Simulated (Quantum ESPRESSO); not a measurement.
# CSO (Cm) in Quantum ESPRESSO: settings compared

One crystal, CSO, is run at these levels: WC, BLYP, AM05; tasks: dielectric tensor.

Program: Quantum ESPRESSO 7.5. These are calculated values, not measurements. Logs are shortened: lines on timing, memory, paths and dates and some standing lists are left out, and cuts for length are marked.

### 1 The structure

The structure is monoclinic, space group Cm (No. 8). Conventional cell: a = 5.201 Å, b = 7.256 Å, c = 4.245 Å, α = 90.00°, β = 102.67°, γ = 90.00°. Around S (site symmetry m) lie 1 C at 1.56 Å. Around O (site symmetry m) lie 1 C at 1.18 Å. C (site symmetry m) has 1 O at 1.18 Å as nearest neighbours.

The cell comes from a database or a generator and needn't be the stable form of this composition.

### 2 Dielectric tensor, WC

pw.in

```
&CONTROL
  calculation = 'scf'
  prefix = 'pwscf'
  outdir = './tmp'
  pseudo_dir = './pseudo'
  tprnfor = .true.
  tstress = .true.
  disk_io = 'low'
/
&SYSTEM
  ibrav = 0
  celldm(1) = 8
  nat = 3
  ntyp = 3
  ecutwfc = 45
  ecutrho = 360
  nbnd = 14
  input_dft = 'wc'
  occupations = 'smearing'
  smearing = 'fd'
  degauss = 0.00367493
/
&ELECTRONS
  conv_thr = 6d-10
  electron_maxstep = 120
  mixing_beta = 0.5
/
ATOMIC_SPECIES
S     32.0600 s_pbe_v1.4.uspp.F.UPF
O     15.9990 o_pbe_v1.2.uspp.F.UPF
C     12.0110 c_pbe_v1.2.uspp.F.UPF
CELL_PARAMETERS alat
  0.6143301209915  -0.8569579635264   0.0000000000000
  0.6143301209915   0.8569579635264   0.0000000000000
 -0.2199145155957   0.0000000000000   0.9783166476814
ATOMIC_POSITIONS crystal
S      0.3116820000    0.3116820000    0.9985050000
O      0.7837420000    0.7837420000    0.4364290000
C      0.5803870000    0.5803870000    0.2483450000
K_POINTS automatic
4 4 4 1 1 1
```

scf2.in

```
&CONTROL
  calculation = 'scf'
  prefix = 'pwscf'
  outdir = './tmp'
  pseudo_dir = './pseudo'
  tprnfor = .true.
  tstress = .true.
  disk_io = 'low'
/
&SYSTEM
  ibrav = 0
  celldm(1) = 8
  nat = 3
  ntyp = 3
  ecutwfc = 45
  ecutrho = 360
  nbnd = 14
  input_dft = 'wc'
  occupations = 'fixed'
/
&ELECTRONS
  conv_thr = 1d-13
  electron_maxstep = 120
  mixing_beta = 0.5
  startingpot = 'file'
  startingwfc = 'file'
/
ATOMIC_SPECIES
S     32.0600 s_pbe_v1.4.uspp.F.UPF
O     15.9990 o_pbe_v1.2.uspp.F.UPF
C     12.0110 c_pbe_v1.2.uspp.F.UPF
CELL_PARAMETERS alat
  0.6143301209915  -0.8569579635264   0.0000000000000
  0.6143301209915   0.8569579635264   0.0000000000000
 -0.2199145155957   0.0000000000000   0.9783166476814
ATOMIC_POSITIONS crystal
S      0.3116820000    0.3116820000    0.9985050000
O      0.7837420000    0.7837420000    0.4364290000
C      0.5803870000    0.5803870000    0.2483450000
K_POINTS automatic
4 4 4 1 1 1
```

ph.in

```
dielectric of CSO
&INPUTPH
  prefix = 'pwscf'
  outdir = './tmp'
  tr2_ph = 1d-18
  fildyn = 'dyn'
  niter_ph = 90
  alpha_mix(1) = 0.7
  epsil = .true.
  trans = .false.
  zeu = .true.
/
0.0000000000 0.0000000000 0.0000000000
```

Potentials or basis: GBRV 1.5 PBE.

Command:

```sh
$ OMP_NUM_THREADS=1 pw.x -in pw.in > pw.out
$ OMP_NUM_THREADS=1 pw.x -in scf2.in > scf2.out
$ OMP_NUM_THREADS=1 ph.x -in ph.in > ph.out
```

pw.out:

```text
This program is part of the open-source Quantum ESPRESSO suite
     for quantum simulation of materials; please cite
         "P. Giannozzi et al., J. Phys.:Condens. Matter 21 395502 (2009);
         "P. Giannozzi et al., J. Phys.:Condens. Matter 29 465901 (2017);
         "P. Giannozzi et al., J. Chem. Phys. 152 154105 (2020);
     in publications or presentations arising from this work. More details at

     IMPORTANT: XC functional enforced from input :
     Exchange-correlation= WC
                           (   1   4  11   4   0   0   0)
     Any further DFT definition will be discarded
     Please, verify this is what you really want

     Message from routine setup:
     using ibrav=0 with symmetry is DISCOURAGED, use correct ibrav instead

     G-vector sticks info
     --------------------
     sticks:   dense  smooth     PW     G-vecs:    dense   smooth      PW
     Sum        1929     957    283                60833    21435    3523

     Using Slab Decomposition

     bravais-lattice index     =            0
     lattice parameter (alat)  =       8.0000  a.u.
     unit-cell volume          =     527.4007 (a.u.)^3
     number of atoms/cell      =            3
     number of atomic types    =            3
     number of electrons       =        16.00
     number of Kohn-Sham states=           14
     kinetic-energy cutoff     =      45.0000  Ry
     charge density cutoff     =     360.0000  Ry
     scf convergence threshold =      6.0E-10
     mixing beta               =       0.5000
     number of iterations used =            8  plain     mixing
     Exchange-correlation= WC
                           (   1   4  11   4   0   0   0)

     celldm(1)=   8.000000  celldm(2)=   0.000000  celldm(3)=   0.000000
     celldm(4)=   0.000000  celldm(5)=   0.000000  celldm(6)=   0.000000

     crystal axes: (cart. coord. in units of alat)
               a(1) = (   0.614330  -0.856958   0.000000 )
               a(2) = (   0.614330   0.856958   0.000000 )
               a(3) = (  -0.219915   0.000000   0.978317 )

     reciprocal axes: (cart. coord. in units 2 pi/alat)
               b(1) = (  0.813895 -0.583459  0.182954 )
               b(2) = (  0.813895  0.583459  0.182954 )
               b(3) = ( -0.000000  0.000000  1.022164 )

     PseudoPot. # 1 for S  read from file:
     s_pbe_v1.4.uspp.F.UPF
     Pseudo is Ultrasoft + core correction, Zval =  6.0
     Generated by new atomic code, or converted to UPF format
     Using radial grid of  907 points,  6 beta functions with:
                l(1) =   0
                l(2) =   0
                l(3) =   1
                l(4) =   1
                l(5) =   2
                l(6) =   2
     Q(r) pseudized with  8 coefficients,  rinner =    1.300   1.300   1.300
                                                       1.300   1.300

     PseudoPot. # 2 for O  read from file:
     o_pbe_v1.2.uspp.F.UPF
     Pseudo is Ultrasoft + core correction, Zval =  6.0
     Generated by new atomic code, or converted to UPF format
     Using radial grid of  737 points,  5 beta functions with:
                l(1) =   0
                l(2) =   0
                l(3) =   1
                l(4) =   1
                l(5) =   2
     Q(r) pseudized with  8 coefficients,  rinner =    0.900   0.900   0.900
                                                       0.900   0.900

     PseudoPot. # 3 for C  read from file:
     c_pbe_v1.2.uspp.F.UPF
     Pseudo is Ultrasoft + core correction, Zval =  4.0
     Generated by new atomic code, or converted to UPF format
     Using radial grid of  721 points,  4 beta functions with:
                l(1) =   0
                l(2) =   0
                l(3) =   1
                l(4) =   1
     Q(r) pseudized with  8 coefficients,  rinner =    1.100   1.100   1.100

     atomic species   valence    mass     pseudopotential
     S                 6.00    32.06000     S ( 1.00)
     O                 6.00    15.99900     O ( 1.00)
     C                 4.00    12.01100     C ( 1.00)

      2 Sym. Ops. (no inversion) found

   Cartesian axes

     site n.     atom                  positions (alat units)
         1        S      tau(   1) = (   0.1633655   0.0000000   0.9768541  )
         2        O      tau(   2) = (   0.8669756  -0.0000000   0.4269658  )
         3        C      tau(   3) = (   0.6584838   0.0000000   0.2429600  )

     number of k points=    20  Fermi-Dirac smearing, width (Ry)=  0.0037
                       cart. coord. in units 2pi/alat
        k(    1) = (   0.2034737   0.0000000   0.1735091), wk =   0.0625000
        k(    2) = (   0.2034737   0.0000000   0.4290501), wk =   0.0625000
        k(    3) = (   0.2034737   0.0000000  -0.3375729), wk =   0.0625000
        k(    4) = (   0.2034737   0.0000000  -0.0820319), wk =   0.0625000
        k(    5) = (   0.4069473   0.1458648   0.2192476), wk =   0.1250000
        k(    6) = (   0.4069473   0.1458648   0.4747886), wk =   0.1250000
[... 12 lines left out ...]
        k(   19) = (   0.0000000  -0.4375944   0.1277705), wk =   0.1250000
        k(   20) = (   0.0000000  -0.4375944   0.3833115), wk =   0.1250000

     Dense  grid:    60833 G-vectors     FFT dimensions: (  54,  54,  50)

     Smooth grid:    21435 G-vectors     FFT dimensions: (  40,  40,  36)

     Initial potential from superposition of free atoms

     starting charge      15.9999, renormalised to      16.0000
     Starting wfcs are   12 randomized atomic wfcs +    2 random wfcs

     Self-consistent Calculation

     iteration #  1     ecut=    45.00 Ry     beta= 0.50
     Davidson diagonalization with overlap
     ethr =  1.00E-02,  avg # of iterations =  6.8

     total energy              =     -67.61773219 Ry
     estimated scf accuracy    <       0.29754573 Ry

     iteration #  2     ecut=    45.00 Ry     beta= 0.50
     Davidson diagonalization with overlap
     ethr =  1.86E-03,  avg # of iterations =  2.0

     total energy              =     -67.66620345 Ry
     estimated scf accuracy    <       0.25950671 Ry

     iteration #  3     ecut=    45.00 Ry     beta= 0.50
     Davidson diagonalization with overlap
     ethr =  1.62E-03,  avg # of iterations =  1.4

     total energy              =     -67.71285167 Ry
     estimated scf accuracy    <       0.00950988 Ry

     iteration #  4     ecut=    45.00 Ry     beta= 0.50
     Davidson diagonalization with overlap
     ethr =  5.94E-05,  avg # of iterations =  3.3

     total energy              =     -67.71398330 Ry
     estimated scf accuracy    <       0.00117112 Ry

     iteration #  5     ecut=    45.00 Ry     beta= 0.50
     Davidson diagonalization with overlap
     ethr =  7.32E-06,  avg # of iterations =  3.8

     total energy              =     -67.71417938 Ry
     estimated scf accuracy    <       0.00021786 Ry

     iteration #  6     ecut=    45.00 Ry     beta= 0.50
     Davidson diagonalization with overlap
     ethr =  1.36E-06,  avg # of iterations =  2.1

     total energy              =     -67.71421255 Ry
     estimated scf accuracy    <       0.00000455 Ry

     iteration #  7     ecut=    45.00 Ry     beta= 0.50
     Davidson diagonalization with overlap
     ethr =  2.85E-08,  avg # of iterations =  4.2

     total energy              =     -67.71421598 Ry
     estimated scf accuracy    <       0.00000053 Ry

     iteration #  8     ecut=    45.00 Ry     beta= 0.50
     Davidson diagonalization with overlap
     ethr =  3.33E-09,  avg # of iterations =  2.0

     total energy              =     -67.71421605 Ry
     estimated scf accuracy    <       0.00000005 Ry

     iteration #  9     ecut=    45.00 Ry     beta= 0.50
     Davidson diagonalization with overlap
     ethr =  3.21E-10,  avg # of iterations =  2.0

     total energy              =     -67.71421606 Ry
     estimated scf accuracy    <          9.4E-10 Ry

     iteration # 10     ecut=    45.00 Ry     beta= 0.50
     Davidson diagonalization with overlap
     ethr =  5.88E-12,  avg # of iterations =  3.1

     End of self-consistent calculation

          k = 0.2035 0.0000 0.1735 (  2688 PWs)   bands (ev):

   -22.9378 -15.2367  -7.9983  -6.3836  -6.0974  -6.0848  -2.0637  -2.0484
     3.3514   3.4153   4.6880   6.7170   8.7420   8.9489

          k = 0.2035 0.0000 0.4291 (  2678 PWs)   bands (ev):

   -22.9318 -15.2110  -7.9860  -6.5066  -6.2337  -6.0877  -2.1658  -1.9687
     3.3358   3.6093   5.9943   6.3886   8.0675   8.2532

          k = 0.2035 0.0000-0.3376 (  2680 PWs)   bands (ev):

   -22.9328 -15.1924  -8.3097  -6.3476  -6.0788  -5.9680  -2.1413  -1.9450
     3.1413   3.3214   5.2880   6.5999   8.3995   9.1704

          k = 0.2035 0.0000-0.0820 (  2690 PWs)   bands (ev):

   -22.9388 -15.2184  -8.3090  -6.1399  -6.0885  -5.9158  -2.0417  -2.0162
     3.0344   3.2207   4.5210   6.5049   9.2625   9.5943

          k = 0.4069 0.1459 0.2192 (  2685 PWs)   bands (ev):

   -22.9340 -15.2246  -7.9606  -6.5026  -6.1899  -6.0957  -2.1851  -1.9116
     3.2491   3.5108   5.9598   6.5938   7.8195   8.3873

          k = 0.4069 0.1459 0.4748 (  2674 PWs)   bands (ev):

   -22.9292 -15.1796  -8.2777  -6.4112  -6.1748  -6.0538  -2.0469  -1.9463
     3.1793   3.3564   5.4401   6.9814   8.1872   8.7470

          k = 0.4069 0.1459-0.2918 (  2675 PWs)   bands (ev):

   -22.9294 -15.1788  -8.2892  -6.4087  -6.1494  -6.0305  -2.1170  -1.9664
     3.2278   3.3546   5.4145   6.8802   8.2877   9.4657

          k = 0.4069 0.1459-0.0363 (  2688 PWs)   bands (ev):

   -22.9343 -15.2238  -7.9765  -6.4951  -6.1620  -6.0750  -2.2508  -1.9338
     3.2399   3.5607   5.9015   6.5612   8.0790   8.8215

          k =-0.2035-0.2917 0.0820 (  2701 PWs)   bands (ev):

   -22.9357 -15.2035  -8.3036  -6.2782  -6.0950  -5.9354  -2.1272  -1.9679
     3.0925   3.2130   5.2464   6.5547   8.3100   9.4128

          k =-0.2035-0.2917 0.3376 (  2677 PWs)   bands (ev):

   -22.9300 -15.1765  -8.3104  -6.3735  -6.1605  -5.9859  -2.1360  -2.0445
     3.1977   3.4118   5.3679   6.7831   8.5250   9.3208

          k =-0.2035-0.2917-0.4291 (  2680 PWs)   bands (ev):

   -22.9292 -15.1944  -8.0024  -6.4565  -6.3214  -6.1214  -2.2041  -2.1076
     3.4424   3.6857   6.0068   6.9116   7.5590   9.0418

          k =-0.2035-0.2917-0.1735 (  2703 PWs)   bands (ev):

   -22.9349 -15.2212  -8.0016  -6.4371  -6.1659  -6.0778  -2.2338  -2.0008
     3.3188   3.5242   5.6803   6.5916   7.9785   9.0852

          k = 0.0000-0.1459 0.1278 (  2691 PWs)   bands (ev):

   -22.9394 -15.2157  -8.3238  -6.1219  -6.0573  -5.9217  -2.1194  -1.9871
     3.0827   3.2146   4.4107   6.5071   9.1007   9.6208

          k = 0.0000-0.1459 0.3833 (  2691 PWs)   bands (ev):

   -22.9327 -15.2080  -8.0280  -6.5102  -6.1034  -6.0791  -2.3429  -1.9776
     3.3273   3.6819   5.7270   6.5596   7.9947   9.2838

          k = 0.6104 0.0000 0.2650 (  2694 PWs)   bands (ev):

   -22.9326 -15.1883  -8.2940  -6.3627  -6.1639  -5.9623  -2.0978  -1.9996
     3.0873   3.3418   5.4528   7.3410   7.9344   8.7141

          k = 0.6104 0.0000 0.5205 (  2707 PWs)   bands (ev):

   -22.9272 -15.1604  -8.3103  -6.3397  -6.2978  -6.0047  -2.1522  -2.1401
     3.3300   3.4351   5.3416   7.4383   8.3873   9.3302

          k = 0.6104 0.0000-0.2461 (  2685 PWs)   bands (ev):

   -22.9267 -15.1776  -8.0192  -6.3992  -6.3092  -6.2582  -2.3017  -2.1998
     3.6458   3.6666   5.9232   7.6349   7.6774   9.3487

          k = 0.6104 0.0000 0.0094 (  2702 PWs)   bands (ev):

   -22.9321 -15.2053  -8.0026  -6.4054  -6.3252  -6.0825  -2.2449  -2.0736
     3.3527   3.6508   5.9866   7.1828   8.1467   8.3471

          k = 0.0000-0.4376 0.1278 (  2698 PWs)   bands (ev):

   -22.9334 -15.1848  -8.3209  -6.3600  -6.0708  -5.9621  -2.1434  -2.0964
     3.1797   3.3393   5.3012   6.9983   8.1744   9.6670

          k = 0.0000-0.4376 0.3833 (  2699 PWs)   bands (ev):

   -22.9273 -15.1753  -8.0468  -6.4316  -6.2765  -6.1775  -2.3599  -2.2430
     3.5906   3.7572   5.8722   7.1806   8.2645   8.8899

     the Fermi energy is     1.7654 ev

!    total energy              =     -67.71421606 Ry
     estimated scf accuracy    <          2.1E-10 Ry
     smearing contrib. (-TS)   =      -0.00000000 Ry
     internal energy E=F+TS    =     -67.71421606 Ry

     The total energy is F=E-TS. E is the sum of the following terms:
     one-electron contribution =     -44.44187673 Ry
     hartree contribution      =      26.88841406 Ry
     xc contribution           =     -18.93248208 Ry
     ewald contribution        =     -31.22827131 Ry

     convergence has been achieved in  10 iterations

     Forces acting on atoms (cartesian axes, Ry/au):

     atom    1 type  1   force =    -0.00257023   -0.00000000   -0.00255256
     atom    2 type  2   force =    -0.01430993    0.00000000   -0.01204911
     atom    3 type  3   force =     0.01688016   -0.00000000    0.01460166

     Total force =     0.029347     Total SCF correction =     0.000026

     Computing stress (Cartesian axis) and pressure

          total   stress  (Ry/bohr**3)                   (kbar)     P=       -0.34
  -0.00000281   0.00000000  -0.00002913           -0.41        0.00       -4.28
   0.00000000   0.00000485   0.00000000            0.00        0.71        0.00
  -0.00002913  -0.00000000  -0.00000895           -4.28       -0.00       -1.32

=------------------------------------------------------------------------------=
   JOB DONE.
=------------------------------------------------------------------------------=
```

Wall time 2 min (1 thread of Intel Xeon 6975P-C (Granite Rapids), shared host); peak memory 0.26 GiB.

Results:

- Free energy: -921.2988 eV
- Pressure: 0.0 GPa
- Largest force: 0.574 eV/Å
- Electronic dielectric tensor (diagonal): 2.37, 1.82, 2.27
- Born charges (mean of the diagonal): S -0.29; O -0.89; C +1.18 e

Forces in eV/Å, atoms in the order of the input:
```
S   -0.066  0.000 -0.066
O   -0.368  0.000 -0.310
C    0.434  0.000  0.375
```

Stress tensor (GPa, compression positive):
```
-0.04  0.00 -0.43
 0.00  0.07  0.00
-0.43  0.00 -0.13
```

Levels at points of the mesh, in eV from the valence-band top:
```
           k point  band 4  band 5  band 6  band 7  band 8  band 9  band 10  band 11  band 12  band 13
(0.12, 0.12, 0.12)   -4.47   -4.19   -4.17   -0.15   -0.14    5.26     5.33     6.60     8.63    10.65
```

Electronic dielectric tensor:
```
2.37 0.00 0.47
0.00 1.82 0.00
0.47 0.00 2.27
```

Born effective charge tensors (e):
atom 1, S
```
-0.50  0.00 -0.53
 0.00  0.04  0.00
-0.51  0.00 -0.40
```
atom 2, O
```
-1.39  0.00 -1.06
 0.00 -0.16  0.00
-1.06  0.00 -1.13
```
atom 3, C
```
1.89 0.00 1.59
0.00 0.11 0.00
1.57 0.00 1.52
```

Caveat: the potentials were made for another functional, which shifts forces and pressure.

(Part 1 of 3 ends here.)
